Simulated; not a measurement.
(111) slab cut from the bulk of Ti6O, P-31m (No. 162); the slab's formula is Ti24O5:

```
CELL_PARAMETERS angstrom
6.97976 0.00000 0.00000
1.35734 6.84651 0.00000
0.00000 0.00000 24.00689
ATOMIC_POSITIONS crystal
O 0.38760 0.38760 0.31241
Ti 0.21228 0.21228 0.35012
Ti 0.54597 0.87711 0.35073
Ti 0.87711 0.54597 0.35073
Ti 0.28569 0.61683 0.36788
Ti 0.61683 0.28569 0.36788
Ti 0.95052 0.95052 0.36850
O 0.77520 0.77520 0.40621
Ti 0.59989 0.59989 0.44391
Ti 0.93358 0.26472 0.44453
Ti 0.26472 0.93358 0.44453
Ti 0.67330 0.00443 0.46168
Ti 0.00443 0.67330 0.46168
Ti 0.33813 0.33813 0.46229
O 0.16281 0.16281 0.50000
Ti 0.98749 0.98749 0.53771
Ti 0.32118 0.65232 0.53832
Ti 0.65232 0.32118 0.53832
Ti 0.06090 0.39204 0.55547
Ti 0.39204 0.06090 0.55547
Ti 0.72573 0.72573 0.55609
O 0.55041 0.55041 0.59379
Ti 0.37509 0.37509 0.63150
Ti 0.70878 0.03992 0.63212
Ti 0.03992 0.70878 0.63212
Ti 0.44850 0.77964 0.64927
Ti 0.77964 0.44850 0.64927
Ti 0.11333 0.11333 0.64988
O 0.93801 0.93801 0.68759
```

These are results of an electronic-structure code, DFT PBE, scalar-relativistic, plane waves, PAW, not measurements. Plane waves to 420 eV, a k mesh through Γ of 5×5×1 on the computed 29-atom cell and Gaussian smearing (0.10 eV); no spin polarisation. A dipole correction removes the field between periodic images along c.

(1) What forces act on the atoms?

Spin polarisation was left out, and a magnetic state may lie lower.

## Answers

(1)
```csv
atom,Fx (eV/Å),Fy (eV/Å),Fz (eV/Å)
O1,-0.765,-0.628,2.546
Ti2,1.499,1.231,-0.644
Ti3,0.281,-0.081,0.912
Ti4,-0.025,0.291,0.912
Ti5,0.219,-0.982,-1.050
Ti6,-0.921,0.406,-1.050
Ti7,-0.410,-0.337,0.160
O8,-0.101,-0.083,-0.346
Ti9,0.043,0.035,-0.268
Ti10,0.127,0.021,-0.341
Ti11,0.045,0.120,-0.341
Ti12,0.108,-0.068,-0.241
Ti13,-0.046,0.120,-0.241
Ti14,-0.056,-0.046,-0.224
O15,0.000,0.000,0.000
Ti16,0.056,0.046,0.224
Ti17,0.046,-0.120,0.241
Ti18,-0.108,0.068,0.241
Ti19,-0.045,-0.120,0.341
Ti20,-0.127,-0.021,0.341
Ti21,-0.043,-0.035,0.268
O22,0.101,0.083,0.346
Ti23,0.410,0.337,-0.160
Ti24,0.921,-0.406,1.050
Ti25,-0.219,0.982,1.050
Ti26,0.025,-0.291,-0.912
Ti27,-0.281,0.081,-0.912
Ti28,-1.499,-1.231,0.644
O29,0.765,0.628,-2.546
```

Cost: 1 run of about 3.4 core-minutes, on Intel Xeon 6975P-C (Granite Rapids) (shared hosts).